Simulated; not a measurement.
# Pressure against volume: MgTl

Space group Pm-3m (No. 221). a = 3.638 Å, b = 3.638 Å, c = 3.638 Å, α = 90.00°, β = 90.00°, γ = 90.00°
```
atom  site  symmetry       x       y       z
  Mg    1a      m-3m  0.0000  0.0000  0.0000
  Tl    1b      m-3m  0.5000  0.5000  0.5000
```

The runs use the primitive cell with vectors (3.638, 0.000, 0.000), (0.000, 3.638, 0.000), (0.000, 0.000, 3.638) Å, to which the k mesh refers.

The cell is the one relaxed in the Materials Project (mp-11498), not relaxed further here; entries there can be hypothetical.

No spin–orbit coupling, which matters for the heavy atoms here.

Levels of theory: DFT, PBE, all-electron LAPW, scalar-relativistic; DFT, PBE, PAW with the program's default frozen-core files, scalar-relativistic.

For LAPW: a Γ-centred 11×11×11 k mesh, Fermi–Dirac smearing of 0.08 eV, basis error target 1 meV/atom, no spin polarisation. PAW takes a cutoff of 420 eV at this cell. The runs share mesh, smearing and spin set-up. Plane-wave (PAW) pressures include the program's estimate of the Pulay term.

The cell above is scaled evenly, with fractional coordinates and shape held.

```json
{"V/V(cell)": "0.9600", "V (Å³/atom)": "23.108", "P, LAPW (GPa)": "3.59", "P, PAW (GPa)": "3.59", "free energy over the lowest listed, PAW (meV/atom)": "21.8"}
{"V/V(cell)": "0.9800", "V (Å³/atom)": "23.589", "P, LAPW (GPa)": "2.62", "P, PAW (GPa)": "2.62", "free energy over the lowest listed, PAW (meV/atom)": "12.5"}
{"V/V(cell)": "1.0000", "V (Å³/atom)": "24.071", "P, LAPW (GPa)": "1.75", "P, PAW (GPa)": "1.75", "free energy over the lowest listed, PAW (meV/atom)": "5.9"}
{"V/V(cell)": "1.0200", "V (Å³/atom)": "24.552", "P, LAPW (GPa)": "0.97", "P, PAW (GPa)": "0.97", "free energy over the lowest listed, PAW (meV/atom)": "1.9"}
{"V/V(cell)": "1.0400", "V (Å³/atom)": "25.033", "P, LAPW (GPa)": "0.28", "P, PAW (GPa)": "0.28", "free energy over the lowest listed, PAW (meV/atom)": "0.0"}
```

Time and hardware: 10 timed runs behind this (inputs of 2 atoms) took 3.8 to 23 s of wall time each (median 15 s), on one thread (processor not recorded). Launch command: `dft run input.yaml --threads 1 --pin off --max-ram 2048MiB --backend cpu --events-out ev --progress --plain --runs-dir out`. The program was a development build.
